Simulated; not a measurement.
# AsHPbO₄ — ¹⁷O NMR of the central transition

Cell: a computed structure from the Materials Project (it need not be an observed phase), atoms as given.

```cif
data_AsHPbO4
_symmetry_space_group_name_H-M 'Pc'
_symmetry_Int_Tables_number 7
_cell_length_a 4.9887
_cell_length_b 6.8801
_cell_length_c 5.9550
_cell_angle_alpha 90.000
_cell_angle_beta 95.479
_cell_angle_gamma 90.000
loop_
_atom_site_label
_atom_site_type_symbol
_atom_site_symmetry_multiplicity
_atom_site_Wyckoff_symbol
_atom_site_fract_x
_atom_site_fract_y
_atom_site_fract_z
H H 2 a 0.4809 0.5247 0.9885
As As 2 a 0.5065 0.7942 0.7425
Pb Pb 2 a 0.9968 0.1984 0.7554
O7 O 2 a 0.2477 0.9308 0.6123
O8 O 2 a 0.7500 0.9324 0.8938
O11 O 2 a 0.3609 0.6486 0.9431
O12 O 2 a 0.6411 0.6453 0.5524
```

One atom of each set is listed.

Method: Kohn–Sham DFT, r2SCAN, plane waves and PAW, scalar-relativistic, 500 eV cutoff, Γ-centred 5×4×4 k-points, Fermi–Dirac smearing 0.02 eV.

¹⁷O has I = 5/2 and Q = -25.58 mb (Pyykkö 2018); at 7.05 T its Larmor frequency is ν₀ = 40.7 MHz. Only the quadrupole interaction is simulated: positions count from each site's isotropic chemical shift, and J coupling is left out, as are shift anisotropy and dipolar coupling, which fast spinning averages.

**Question.** What does the ¹⁷O spectrum (fast magic-angle spinning) show for each site?

**Answer.** 

```tsv
site	first shell	C_Q (MHz)	η	P_Q (MHz)	δ_QIS (ppm)	breadth (kHz)
O7	1 As at 1.72 Å; also 2 Pb at 2.43–2.52 Å	-8.66	0.44	8.93	-289	27.3
O8	1 As at 1.73 Å; also 2 Pb at 2.40–2.54 Å	-8.52	0.48	8.84	-283	26.8
O11	1 H at 1.06 Å, 1 As at 1.77 Å, angle 112°; also 1 Pb at 2.92 Å	-7.66	0.90	8.62	-269	24.5
O12	1 As at 1.71 Å; also 1 H at 1.45 Å, 1 Pb at 2.83 Å	-8.69	0.25	8.78	-279	25.9
```

δ_QIS = −(ν_Q²/30ν₀²)[I(I+1) − 3/4](1 + η²/3) × 10⁶ ppm with ν_Q = 3|C_Q|/[2I(2I−1)]; it falls as 1/B₀² in ppm, and the breadth as 1/B₀ in kHz.

The broadest static pattern spans 82 kHz. The table holds for spinning faster than that; slower spinning leaves sidebands.

At O7, O8 and O12 V_zz points along its bond to As (within 3°) in each case.

At this cell the r2SCAN pressure is -6 GPa, so with r2SCAN the cell would shrink if it were relaxed. The entry's cell may itself be off. The largest force is 1.1 eV/Å, so the atoms aren't at the calculated equilibrium and relaxing them would move these values.

The run took 53 s of wall time (53 s of CPU time) and 1.1 GiB at its peak, on 1 thread of AMD EPYC 9R45 (Zen 5) (x86_64; 90 cores open to the job, memory cap 2.5 GiB, no GPU), a shared host with a load of 0.5 a core.
